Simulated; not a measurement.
**Rh: the effect of functional**

Rh:

```xyz
2
Lattice="2.7845 0.0000 0.0000 -1.3923 2.4115 0.0000 0.0000 0.0000 4.5153" Properties=species:S:1:pos:R:3 pbc="T T T"
Rh    0.0000    1.6077    1.1288
Rh    1.3923    0.8038    3.3865
```

This isn't the form of Rh at room conditions, which is fcc.

The cell isn't the ideal one: volume scaled by 1.06.

Alike in all runs:

| Quantity | Value |
| --- | --- |
| Program | unnamed code |
| Task | single point |
| Potentials or basis | all-electron LAPW, scalar-relativistic |
| Cutoff | 259 eV (chosen from the basis error) |
| Basis error allowed | 0.001 eV/atom |
| k mesh | 11 × 11 × 6 |
| Occupations | fermi-dirac, width 0.05 eV |
| Spin | no spin polarisation |

| functional | pressure (GPa) |
| --- | --- |
| LDA | -29.7 |
| PBEsol | ? |
| r2SCAN | -20.9 |

Problem. What does the run with functional PBEsol give?

Solution. Pressure -24.5 GPa.

Runs at the PBE level aren't shown here.

Wall times with 2 atoms in the input: PBEsol single point, 23 s; LDA single point, 29 s; r2SCAN single point, 32 s. They ran on one thread of Intel Xeon at 2.7 GHz. This isn't a like-for-like benchmark. The hosts were shared, so the times are rough. The program was a development build.
